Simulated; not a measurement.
**Elastic constants of Al (Fm-3m), step by step**

```
CELL_PARAMETERS angstrom
0.00000 1.99704 1.99704
1.99704 0.00000 1.99704
1.99704 1.99704 0.00000
ATOMIC_POSITIONS crystal
Al 0.00000 0.00000 0.00000
```

Unless marked otherwise, the numbers come from r²SCAN, all-electron LAPW, scalar-relativistic. k mesh 26×26×26, strains of ±0.005, Fermi-Dirac smearing of 0.100 eV, basis error target 1 meV/atom. The cell was relaxed by PAW under this functional, which moved its volume by -4 % from the database entry's.

The cell is cubic and carries a residual pressure of 0.12 GPa at this level. Each strain component that symmetry leaves independent is applied at ±0.005, the ions relax wherever a strain frees them, and the stress (tension positive, GPa) is read. Shears are engineering strains, γ = 2ε.

```json
{"strain": "xx", "size": "-0.005", "σxx": "-0.8697", "σyy": "-0.4476", "σzz": "-0.4476", "σyz": "0.0000", "σxz": "0.0000", "σxy": "0.0000"}
{"strain": "xx", "size": "+0.005", "σxx": "0.5932", "σyy": "0.2028", "σzz": "0.2028", "σyz": "0.0000", "σxz": "0.0000", "σxy": "0.0000"}
{"strain": "yz", "size": "-0.005", "σxx": "-0.1205", "σyy": "-0.1229", "σzz": "-0.1229", "σyz": "-0.2658", "σxz": "0.0000", "σxy": "0.0000"}
{"strain": "yz", "size": "+0.005", "σxx": "-0.1205", "σyy": "-0.1229", "σzz": "-0.1229", "σyz": "0.2659", "σxz": "0.0000", "σxy": "0.0000"}
```

A central difference gives one constant, for example C11 ≈ (0.5932 − (-0.8697))/(0.01) = 146.3 GPa; the program then imposes the crystal's symmetry on the whole matrix.

Problem. What are the independent elastic constants?

Solution. C11 = 146.3, C12 = 65.0, C44 = 53.2 GPa.

Problem. Do they meet the Born conditions?

Solution. C11 − C12 = 81.3, C11 + 2C12 = 276.4 and C44 = 53.2 GPa must all be positive, so the crystal is elastically stable; that says nothing yet of its phonons.

Problem. What moduli does a random aggregate of grains have?

Solution. B = (C11 + 2C12)/3 = 92.1 GPa. G_V = (C11 − C12 + 3C44)/5 = 48.2 and G_R = 5(C11 − C12)C44/(4C44 + 3(C11 − C12)) = 47.3, so G_H = 47.7 GPa. Then E = 9BG/(3B + G) = 122.1 GPa, ν = (3B − 2G)/(6B + 2G) = 0.279 and B/G = 1.93, on the ductile side of Pugh's 1.75 (a rule of thumb).

Problem. With the density of 2.813 g/cm³, how fast does sound travel, and what Debye temperature follows?

Solution. 

```csv
direction,slow (m/s),middle (m/s),fast (m/s)
[100],4348,4348,7212
[110],3800,4348,7515
[111],3991,3991,7613
```

The mean of v⁻³ over directions and branches gives v_m = 4584 m/s and θ_D = (ħ/k_B) v_m (6π²n)^(1/3) = 542 K, n being atoms per volume. Young's modulus spans 106 to 134 GPa over directions, and the universal anisotropy index is 0.09.

Problem. How far do the constants move if PAW replaces LAPW in the same cell?

Solution. 

| constant | LAPW (GPa) | PAW (GPa) | difference |
| --- | --- | --- | --- |
| C11 | 146.3 | 146.2 | -0.1 |
| C12 | 65.0 | 65.2 | 0.2 |
| C44 | 53.2 | 52.9 | -0.3 |

Known limits: responses of metals move with mesh and smearing; the frozen-core PAW files of the compared runs were fitted under PBE, their cores solved anew for this functional.

Run times: of two timed runs behind this (r2SCAN elastic-constant), the shorter needed 76 s of wall time and the longer 2.6 min, on one thread of Intel Xeon Platinum 8488C (Sapphire Rapids). Launch command: `dft run input.yaml --threads 1 --pin off --max-ram 2560MiB --backend cpu --events-out ev --progress --plain --runs-dir out`. The hosts were shared with other jobs. The program was a development build.
